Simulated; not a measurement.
## How much do the gradients of BaPbO3 depend on the method?

Cell: a structure deposited in the COD, ions relaxed with PBE at fixed cell.

```cif
data_BaPbO3
_symmetry_space_group_name_H-M 'Imma'
_symmetry_Int_Tables_number 74
_cell_length_a 6.0070
_cell_length_b 8.4760
_cell_length_c 6.0630
_cell_angle_alpha 90.000
_cell_angle_beta 90.000
_cell_angle_gamma 90.000
loop_
_atom_site_label
_atom_site_type_symbol
_atom_site_symmetry_multiplicity
_atom_site_Wyckoff_symbol
_atom_site_fract_x
_atom_site_fract_y
_atom_site_fract_z
Ba Ba 4 e 0.5000 0.7500 0.4938
Pb Pb 4 b 0.0000 0.0000 0.5000
O5 O 8 g 0.2500 0.9574 0.2500
O9 O 4 e 0.0000 0.2500 0.4253
```

One atom of each set is listed; the run and its k-mesh use a cell of 10 atoms with edges of 6.01, 6.01, 6.01 Å.

First run. All values are calculated (DFT, PBE, plane waves and PAW, scalar-relativistic, 420 eV cutoff, Γ-centred 7×7×7 k-points, Fermi–Dirac smearing 0.02 eV), not measured.

| site | V_zz (10²¹ V/m²) | η |
| --- | --- | --- |
| Ba | -6.86 | 0.65 |
| Pb | -2.43 | 0.31 |
| O5 | 12.27 | 0.11 |
| O9 | 12.04 | 0.10 |

Second run. The same atoms and settings, except that the functional is r2SCAN and the cutoff is 500 eV.

(1) What does the second run give?

Answers

(1) 

| site | V_zz | η | change of V_zz |
| --- | --- | --- | --- |
| Ba | -7.22 | 0.65 | -0.36 |
| Pb | -2.43 | 0.38 | 0.00 |
| O5 | 12.49 | 0.11 | +0.22 |
| O9 | 12.31 | 0.08 | +0.27 |

The largest change of V_zz is on Ba, from -6.86 to -7.22. In per cent, |V_zz| changes by +5 on Ba, 0 on Pb, +2 on O (all sites that start above 0.5).

Spin–orbit coupling is left out, which by the program's warning shifts gradients at and beside heavy atoms such as Pb by some per cent, and by up to a factor of two.
For the first run: At this cell the PBE pressure is 7 GPa, so with PBE the cell would grow if it were relaxed. With a gap of 0.3 eV on this mesh, the gradients can still move by some per cent as the k-mesh gets denser.
For the second run: With a gap of 0.4 eV on this mesh, the gradients can still move by some per cent as the k-mesh gets denser.

Of two timed runs behind this (inputs of 10 atoms), the shorter took 11 s of wall time and the longer 16 s, on 4 threads of Intel Xeon 6975P-C (Granite Rapids). Launch command: `dft run input.yaml --threads 4 --pin off --max-ram 10240MiB --backend cpu --events-out ev --progress --plain --runs-dir out`. The hosts were shared with other jobs. The program was a development build.
